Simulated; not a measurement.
K2S: the effect of screening

The system is K2S.

```xyz
3
Lattice="0.0000 3.7069 3.7069 3.7069 0.0000 3.7069 3.7069 3.7069 0.0000" Properties=species:S:1:pos:R:3 pbc="T T T"
K     1.8535    1.8535    1.8535
K     5.5604    5.5604    5.5604
S     0.0000    0.0000    0.0000
```

The cell is a database's computed one.

Alike in all runs:

| Property | Result |
| --- | --- |
| Program | unnamed code |
| Task | single point |
| Functional | HSE06 form with a typed share of exact exchange |
| Potentials or basis | built-in PAW |
| Cutoff | 420 eV (not typed: the program's choice for these potentials) |
| k mesh | 3 × 3 × 3 |
| Occupations | fermi-dirac, width 0.05 eV |
| Spin | no spin polarisation |
| Screening (1/Å) | 0.3 |
| Share of exact exchange | 0.25 |

Question: One run gave: gap on the mesh 3.35 eV. Which screening did it use?
A. 0.2
B. 0.3
C. 0.1
D. 0.15

Answer: A.

```csv
screening,gap on the mesh (eV)
0.1,3.65
0.15,3.49
0.2,3.35
0.3,3.12
```

Caveats: all runs use coarse meshes; odd divisions of the mesh miss points on the zone boundary, where band edges often lie, so the gap on the mesh can be too wide.

A k mesh can miss the band edges.

Cost: 4 timed runs behind this (inputs of 3 atoms) took 6.7 to 7.2 s of wall time each, on 2 threads of Arm Neoverse V2. Launch command: `dft run input.yaml --threads 2 --pin off --max-ram 5632MiB --backend cpu --events-out ev --progress --plain --runs-dir out`. The hosts were shared with other jobs. The program was a development build.
